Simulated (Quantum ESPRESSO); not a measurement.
BeCo in Quantum ESPRESSO: convergence with k mesh

Input of the first run (k mesh 1 × 1 × 1); the others differ in this setting and in those tied to it:

File pw.in:

```
&CONTROL
  calculation = 'scf'
  prefix = 'pwscf'
  outdir = './tmp'
  pseudo_dir = './pseudo'
  tprnfor = .true.
  tstress = .true.
  disk_io = 'nowf'
/
&SYSTEM
  ibrav = 0
  nat = 2
  ntyp = 2
  ecutwfc = 55
  ecutrho = 440
  nbnd = 20
  occupations = 'smearing'
  smearing = 'fd'
  degauss = 0.00734986
  nspin = 2
  starting_magnetization(1) = 0.1176
  starting_magnetization(2) = 0
/
&ELECTRONS
  conv_thr = 4d-10
  electron_maxstep = 120
  mixing_beta = 0.3
/
ATOMIC_SPECIES
Co    58.9332 Co_pbe_v1.2.uspp.F.UPF
Be     9.0122 be_pbe_v1.4.uspp.F.UPF
CELL_PARAMETERS angstrom
   2.6060000000    0.0000000000    0.0000000000
   0.0000000000    2.6060000000    0.0000000000
   0.0000000000    0.0000000000    2.6060000000
ATOMIC_POSITIONS crystal
Co     0.4847280000    0.4946870000    0.4517880000
Be     0.0379180000    0.0451340000    0.0133860000
K_POINTS automatic
1 1 1 0 0 0
```

Potentials or basis: SSSP 1.3 efficiency PBE.

The run is started by

```sh
$ OMP_NUM_THREADS=1 pw.x -in pw.in > pw.out
```

The cell isn't the ideal one: atoms moved at random, drawn with an rms of 0.15 Å.

Hardware: 1 thread of AMD EPYC 7R43 64-Core Processor (Zen 3) (shared host).

**Question.** The values tried are 1 × 1 × 1, 2 × 2 × 2, 3 × 3 × 3, 4 × 4 × 4, 5 × 5 × 5, 6 × 6 × 6, 7 × 7 × 7, 8 × 8 × 8, 10 × 10 × 10, loosest first. From which on does the largest force stay within 0.005 eV/Å of the tightest run that finished?

**Answer.** From 8 × 8 × 8 on.

```csv
k mesh,"energy less the tightest run, at zero smearing (meV/atom)",pressure (GPa),largest force (eV/Å),absolute moment (μB),SCF cycles,CPU time (s),peak memory (GiB)
1 × 1 × 1,-674.13,24.68,4.678,1.13,22,11,0.13
2 × 2 × 2,365.39,11.52,2.918,1.64,12,11,0.13
3 × 3 × 3,49.34,6.28,2.019,1.06,13,13,0.13
4 × 4 × 4,-94.54,-0.59,2.112,0.00,16,27,0.15
5 × 5 × 5,10.50,3.82,2.076,0.75,15,37,0.16
6 × 6 × 6,-7.57,2.21,2.048,0.39,17,74,0.19
7 × 7 × 7,-2.81,2.19,2.044,0.29,19,110,0.23
8 × 8 × 8,2.62,2.76,2.049,0.50,15,140,0.26
10 × 10 × 10,0.00,2.50,2.052,0.43,16,290,0.4
```

Not settled before the last step: the energy (to 1 meV/atom), the pressure (to 0.1 GPa), the absolute moment (to 0.02 μB). Meshes of other sizes hit other points, so gaps and Fermi surfaces needn't settle smoothly. The tightest run that finished is the yardstick and may itself not be fully converged.

The version of Quantum ESPRESSO was 7.5.
